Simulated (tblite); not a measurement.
## A script for Cs2TiF6 (GFN2-xTB)

These are simulated results from tblite 0.8.0, not measurements. The cell began as a measured structure and was relaxed with r2SCAN in plane waves (unnamed code). All runs are without spin polarisation.

The symmetry is P-3m1 (No. 164, trigonal); conventional cell a = 6.205 Å, c = 4.974 Å, 18.43 Å³ an atom. Cs is surrounded by 12 F at 3.14–3.25 Å; Ti is surrounded by 6 F at 1.88 Å; F is surrounded by 1 Ti at 1.88 Å and 4 Cs at 3.14–3.25 Å.

tblite solves periodic systems at the zone centre alone, so the script builds a cluster of 2×2×2 conventional cells (72 atoms), which folds in a coarse mesh of k points.

The script, run.py:

```python
import json
from ase import Atoms
from ase.build import make_supercell
from ase.units import Bohr, GPa, Hartree
from tblite.interface import Calculator

atoms = Atoms(['Cs', 'Cs', 'Ti', 'F', 'F', 'F', 'F', 'F', 'F'],
              cell=[[6.20462236, 0.0, 0.0], [-3.10231118, 5.37336058, 0.0], [0.0, 0.0, 4.97405952]],
              scaled_positions=[[0.666666667, 0.333333333, 0.300291195], [0.333333333, 0.666666667, 0.699708805], [0.0, 0.0, 0.0], [0.144754631, 0.855245369, 0.211580531], [0.144754631, 0.289509262, 0.211580531], [0.710490738, 0.855245369, 0.211580531], [0.855245369, 0.144754631, 0.788419469], [0.289509262, 0.144754631, 0.788419469], [0.855245369, 0.710490738, 0.788419469]],
              pbc=True)
cluster = make_supercell(atoms, [[2, 0, 0], [0, 2, 0], [0, 0, 2]])
calc = Calculator('GFN2-xTB', cluster.numbers, cluster.positions / Bohr, lattice=cluster.cell[:] / Bohr, periodic=cluster.pbc)
calc.set('temperature', 0.02 / Hartree)
calc.set('max-iter', 150)
res = calc.singlepoint()
levels = res.get('orbital-energies') * Hartree
nv = round(res.get('orbital-occupations').sum() / 2)
cells = len(cluster) // len(atoms)
out = {'energy_per_cell': res.get('energy') * Hartree / cells, 'homo': levels[nv - 1], 'lumo': levels[nv],
       'stress': (-res.get('virial') * Hartree / cluster.get_volume() / GPa).tolist(), 'charges': res.get('charges')[:len(atoms)].tolist(), 'electrons': 2 * nv / cells}
json.dump(out, open('results.json', 'w'))
for key, value in out.items():
    print(key, value)
```

Command: `python run.py`. It took 9.6 s on 1 thread of Arm Neoverse V1, with other jobs on the host, peak memory 0.11 GiB.

The log:

```
------------------------------------------------------------
  cycle        total energy    energy error   density error
------------------------------------------------------------
      1     -239.9905900116  -2.4023939E+02   7.2537276E-01
      2     -247.0756164516  -7.0850264E+00   3.1921472E-01
      3     -243.4573662444   3.6182502E+00   7.1978694E-01
      4     -242.6152760707   8.4209017E-01   7.5484687E-01
      5     -242.7701948565  -1.5491879E-01   6.3284028E-01
      6     -246.1850283637  -3.4148335E+00   2.0072297E-01
      7     -245.0877521350   1.0972762E+00   6.1190967E-01
      8     -240.6909664370   4.3967857E+00   6.1043679E-01
      9     -237.6567217095   3.0342447E+00   6.4017273E-01
     10     -238.8300979622  -1.1733763E+00   6.4209129E-01
     11     -238.6598260337   1.7027193E-01   6.3880351E-01
     12     -236.4072182642   2.2526078E+00   6.4484516E-01
     13     -236.5381069877  -1.3088872E-01   6.4695697E-01
     14     -239.8021440188  -3.2640370E+00   6.5478749E-01
     15     -240.9325978061  -1.1304538E+00   7.0083447E-01
     16     -242.5927031598  -1.6601054E+00   7.3530271E-01
     17     -237.2229748989   5.3697283E+00   7.0302289E-01
     18     -235.8805085697   1.3424663E+00   7.1143793E-01
     19     -236.8264948033  -9.4598623E-01   7.1420713E-01
     20     -236.5914924479   2.3500236E-01   7.1464829E-01
     21     -237.6597842626  -1.0682918E+00   7.1095378E-01
     22     -237.6622895512  -2.5052886E-03   7.1172437E-01
     23     -237.4675553780   1.9473417E-01   7.1150820E-01
     24     -237.8052561572  -3.3770078E-01   7.0764680E-01
     25     -237.7395252887   6.5730868E-02   7.0183605E-01
     26     -235.7174474161   2.0220779E+00   7.0616569E-01
     27     -239.5845043253  -3.8670569E+00   6.9903405E-01
     28     -240.4223710514  -8.3786673E-01   6.8915833E-01
     29     -242.6360331848  -2.2136621E+00   6.8432664E-01
     30     -242.6950360491  -5.9002864E-02   6.8495966E-01
     31     -241.8522130992   8.4282295E-01   6.8562289E-01
     32     -241.8152107342   3.7002365E-02   6.9103530E-01
     33     -241.0019812613   8.1322947E-01   6.9157029E-01
     34     -240.6506977607   3.5128350E-01   6.9308450E-01
     35     -240.9776427719  -3.2694501E-01   6.9273910E-01
     36     -240.7418277544   2.3581502E-01   6.9446749E-01
     37     -239.7277330446   1.0140947E+00   7.0312097E-01
     38     -240.0943429709  -3.6660993E-01   7.0642406E-01
     39     -241.4278927763  -1.3335498E+00   6.6529732E-01
     40     -242.8202677951  -1.3923750E+00   6.5031225E-01
     41     -242.5058918221   3.1437597E-01   6.4232429E-01
     42     -242.8719505430  -3.6605872E-01   6.3938463E-01
     43     -242.8466544297   2.5296113E-02   6.3971564E-01
     44     -242.9094158907  -6.2761461E-02   6.4023249E-01
     45     -242.8955506399   1.3865251E-02   6.3844094E-01
     46     -242.9857358274  -9.0185187E-02   6.3531395E-01
     47     -243.3781659942  -3.9243017E-01   6.3078434E-01
     48     -243.2856456132   9.2520381E-02   6.3342655E-01
     49     -242.0004368193   1.2852088E+00   6.3902365E-01
     50     -243.1172815004  -1.1168447E+00   6.3584058E-01
[... 5 lines left out ...]
     56     -244.9779551736  -3.4126755E-01   5.3062381E-01
     57     -244.7174943623   2.6046081E-01   5.3512806E-01
     58     -244.7173350110   1.5935134E-04   5.3516051E-01
     59     -244.7064117872   1.0923224E-02   5.2980614E-01
     60     -244.7060260764   3.8571080E-04   5.3012769E-01
     61     -244.7111023213  -5.0762449E-03   5.3015560E-01
     62     -244.7082290795   2.8732417E-03   5.3005612E-01
     63     -244.7092741361  -1.0450566E-03   5.2519741E-01
     64     -244.6550866800   5.4187456E-02   5.2370885E-01
     65     -244.4768973278   1.7818935E-01   5.2812696E-01
     66     -244.5182479917  -4.1350664E-02   5.2903990E-01
     67     -244.6468246562  -1.2857666E-01   5.3069541E-01
     68     -244.7425519039  -9.5727248E-02   5.3661081E-01
     69     -244.7354559220   7.0959819E-03   5.3695636E-01
     70     -244.7838724892  -4.8416567E-02   5.3308048E-01
     71     -244.7017772696   8.2095220E-02   5.3583395E-01
     72     -244.7054917585  -3.7144889E-03   5.3682956E-01
     73     -244.8688350934  -1.6334333E-01   5.4014080E-01
     74     -244.8918044220  -2.2969329E-02   5.3984551E-01
     75     -244.8860810177   5.7234043E-03   5.4004213E-01
     76     -244.8639515103   2.2129507E-02   5.4010477E-01
     77     -244.8109887100   5.2962800E-02   5.4147746E-01
     78     -244.7968172458   1.4171464E-02   5.4065298E-01
     79     -244.8352027458  -3.8385500E-02   5.3933988E-01
     80     -244.7997306720   3.5472074E-02   5.3431383E-01
     81     -244.7801247807   1.9605891E-02   5.3202807E-01
     82     -244.7023317191   7.7793062E-02   5.3618869E-01
     83     -244.6416308856   6.0700833E-02   5.3837422E-01
     84     -244.6940109300  -5.2380044E-02   5.3767760E-01
     85     -244.6709375814   2.3073349E-02   5.3763149E-01
     86     -244.6852305275  -1.4292946E-02   5.3725087E-01
     87     -244.8419986049  -1.5676808E-01   5.3612241E-01
     88     -244.8653958255  -2.3397221E-02   5.3584943E-01
     89     -244.9714168538  -1.0602103E-01   5.3390326E-01
     90     -244.9304711684   4.0945685E-02   5.3224839E-01
     91     -244.9437776375  -1.3306469E-02   5.2946768E-01
     92     -244.9072490328   3.6528605E-02   5.3343218E-01
     93     -244.7617181265   1.4553091E-01   5.3156782E-01
     94     -244.8097720927  -4.8053966E-02   5.2745874E-01
     95     -244.8747804970  -6.5008404E-02   5.2609760E-01
     96     -244.8703981921   4.3823049E-03   5.2603951E-01
     97     -244.7943606703   7.6037522E-02   5.2795973E-01
     98     -244.8119559114  -1.7595241E-02   5.2573834E-01
     99     -244.8614689911  -4.9513080E-02   5.2358375E-01
    100     -244.9811546002  -1.1968561E-01   5.1796666E-01
    101     -244.8188335782   1.6232102E-01   5.1626973E-01
    102     -244.8419875440  -2.3153966E-02   5.1788166E-01
    103     -244.8593686559  -1.7381112E-02   5.1712675E-01
    104     -244.9229827070  -6.3614051E-02   5.1807857E-01
    105     -244.9593935604  -3.6410853E-02   5.1422948E-01
    106     -245.1259191001  -1.6652554E-01   5.0676137E-01
    107     -245.1437951021  -1.7876002E-02   5.1117000E-01
    108     -245.1380063783   5.7887239E-03   5.0949843E-01
    109     -245.1292132690   8.7931092E-03   5.0973660E-01
    110     -245.1155114433   1.3701826E-02   5.0950197E-01
    111     -245.1691633805  -5.3651937E-02   5.1008341E-01
    112     -245.1599105068   9.2528738E-03   5.0926550E-01
    113     -245.1489879719   1.0922535E-02   5.1050560E-01
    114     -245.1357123029   1.3275669E-02   5.1140620E-01
    115     -245.2083796057  -7.2667303E-02   5.0901925E-01
    116     -245.2018106817   6.5689240E-03   5.0864063E-01
    117     -245.1726322680   2.9178414E-02   5.0866751E-01
    118     -245.1527397422   1.9892526E-02   5.1068410E-01
    119     -245.0420103965   1.1072935E-01   5.1132656E-01
    120     -244.8135475769   2.2846282E-01   5.1001784E-01
    121     -245.0181750453  -2.0462747E-01   5.0977217E-01
    122     -245.0258366468  -7.6616014E-03   5.0947500E-01
    123     -244.9989607635   2.6875883E-02   5.0829419E-01
    124     -245.0165762279  -1.7615464E-02   5.0649698E-01
    125     -244.9560979604   6.0478268E-02   5.0721985E-01
    126     -245.0250950412  -6.8997081E-02   4.9904187E-01
    127     -245.0966436510  -7.1548610E-02   4.9230971E-01
    128     -245.1027661774  -6.1225264E-03   4.9286030E-01
    129     -245.1451908452  -4.2424668E-02   4.9114000E-01
    130     -245.1295171578   1.5673687E-02   4.9035224E-01
    131     -245.1323910580  -2.8739002E-03   4.9122266E-01
    132     -245.3683920684  -2.3600101E-01   4.8167887E-01
    133     -245.5413035470  -1.7291148E-01   4.6392256E-01
    134     -245.5430374386  -1.7338916E-03   4.6457222E-01
    135     -245.5338588005   9.1786381E-03   4.6574813E-01
    136     -245.5279264066   5.9323939E-03   4.6499601E-01
    137     -245.4855383257   4.2388081E-02   4.5490436E-01
    138     -245.6003019491  -1.1476362E-01   4.5083745E-01
    139     -245.6405217466  -4.0219797E-02   4.5426166E-01
    140     -245.6414752666  -9.5352002E-04   4.5564617E-01
    141     -245.6215484973   1.9926769E-02   4.5954259E-01
    142     -245.6337188514  -1.2170354E-02   4.6083282E-01
    143     -245.6307615481   2.9573034E-03   4.6068231E-01
    144     -245.6275600196   3.2015284E-03   4.6215823E-01
    145     -245.6357366201  -8.1766005E-03   4.5610150E-01
    146     -245.6498871603  -1.4150540E-02   4.5684317E-01
    147     -245.6798835753  -2.9996415E-02   4.5557252E-01
    148     -245.7357070321  -5.5823457E-02   4.5685326E-01
    149     -245.7162273738   1.9479658E-02   4.5728995E-01
    150     -245.7528011229  -3.6573749E-02   4.6064627E-01
------------------------------------------------------------

 total:                                   8.908 sec
tblite.exceptions.TBLiteRuntimeError: SCF not converged in 150 cycles
```

The self-consistent cycle didn't converge within its limit, so this run gives no property of the crystal.

xTB was fitted mostly to molecules, and a small cluster samples few k points, so gaps, pressures and kinks along a curve can be far from a solid's.

The runs are scalar-relativistic, without spin-orbit coupling.
